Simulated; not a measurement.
In2Pt (Damiaoite) under changes of volume

One of the cells (21.479 Å³/atom); the others are scaled copies at fixed shape and fractional positions:

```
Pt In
1.0
     0.00000    3.18200    3.18200
     3.18200    0.00000    3.18200
     3.18200    3.18200    0.00000
Pt In
1 2
Direct
  0.00000 0.00000 0.00000
  0.75000 0.75000 0.75000
  0.25000 0.25000 0.25000
```

```yaml
Program: an electronic-structure code
Functional: LDA
Potentials_or_basis: built-in PAW
Cutoff: "420 eV (not typed: the program's choice for these potentials)"
k_mesh: 7 × 7 × 7
Occupations: fermi-dirac, width 0.05 eV
Spin: no spin polarisation
```

```csv
volume (Å³/atom),energy over the lowest point (meV/atom),pressure (GPa)
20.190,11.99,5.0
20.620,2.38,2.1
21.049,0.00,-0.4
21.479,4.05,-2.6
21.908,13.76,-4.6
22.338,28.43,-6.3
22.767,?,?
```

What does the run at 22.767 Å³/atom give?

Energy over the lowest point 47.49 meV/atom; pressure -7.8 GPa.

Worked out: A Birch-Murnaghan fit of order 3 (a polynomial in V^(-2/3)) to the other rows has its minimum at 20.98 Å³/atom with B0 = V·E''(V) = 119 GPa and B' = 5.1. It gives 47.48 meV/atom at 22.767 Å³/atom, against the run's 47.49, and -dE/dV = -7.9 GPa, against -7.8.

Energies are extrapolated to zero smearing.

Caveats: the PAW data sets come from PBE, with cores solved anew for the run's functional, which leaves a small shift of forces and pressure.

Timing: 7 timed runs behind this (LDA single point; inputs of 3 atoms) needed 1.2 to 1.7 s of wall time each (median 1.3 s), on 2 threads of Arm Neoverse V1. Launch command: `dft run input.yaml --threads 2 --pin off --max-ram 5632MiB --backend cpu --events-out ev --progress --plain --runs-dir out`. The hosts were shared with other jobs. The program was a development build.
